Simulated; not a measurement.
Runs of the program on Mn3Si. It takes space group Fm-3m (No. 225, cubic). Conventional cell: a = 5.722 Å, b = 5.722 Å, c = 5.722 Å, α = 90.00°, β = 90.00°, γ = 90.00°. Mn (site symmetry -43m) has 4 Mn at 2.48 Å and 4 Si at 2.48 Å as nearest neighbours. Around Mn (site symmetry m-3m) lie 8 Mn at 2.48 Å. Around Si (site symmetry m-3m) lie 8 Mn at 2.48 Å.

| task | level | fixed moment (μB) | k mesh | cutoff (eV) | mesh quality | gap on the mesh (eV) | pressure (GPa) | moment (μB) |
| --- | --- | --- | --- | --- | --- | --- | --- | --- |
| projected density of states | r2SCAN | - | 5 × 5 × 5 | 500 | coarse | none | -10.0 | (a) |
| single point | PBE | 6.0 | 7 × 7 × 7 | 420 | not flagged | - | 0.3 | 6.00 |
| single point | PBE | 12.0 | 7 × 7 × 7 | 420 | not flagged | - | 50.2 | 12.00 |
| projected density of states | PBEsol | - | 5 × 5 × 5 | 420 | coarse | none | -16.0 | 1.04 |
| projected density of states | LDA | - | 5 × 5 × 5 | 420 | coarse | none | (b) | 1.06 |
| projected density of states | PBE0 | - | 5 × 5 × 5 | 420 | coarse | none | -13.7 | (c) |
| single point | PBE | 9.0 | 7 × 7 × 7 | 420 | not flagged | - | 19.9 | 9.00 |
| single point | PBE | 24.0 | 7 × 7 × 7 | 420 | not flagged | - | 249.2 | 24.00 |

Alike in all rows: potentials or basis built-in PAW; spin collinear, ferromagnetic start; cell as given; smearing fermi-dirac 0.05 eV.

**Question.** Fill in the values left out.

**Answer.** (a) 3.31; (b) -23.3; (c) 3.00.

Caveats: some runs use coarse meshes; the thresholds are loose for stress (some runs); the PAW data sets come from PBE, with cores solved anew for the run's functional, which leaves a small shift of forces and pressure (some runs); the density of states is complete only up to the lowest level of the last band computed (some runs); the total moment is fixed, so each spin has its own Fermi level (some runs); the starting moments weren't kept (some runs); the magnetic or orbital state may not be the lowest (some runs); the pressure on the cell as given is tens of GPa (some runs).

A gap of «none» marks a metal or a gap under the smearing width.

Time and hardware: 8 timed runs behind this (inputs of 4 atoms) took 2.9 s to 3.8 min of wall time each (median 5.3 s), on 2 threads of Arm Neoverse V1. Launch command: `dft run input.yaml --threads 2 --pin off --max-ram 5632MiB --backend cpu --events-out ev --progress --plain --runs-dir out`. The hosts were shared, and the program was a development build.
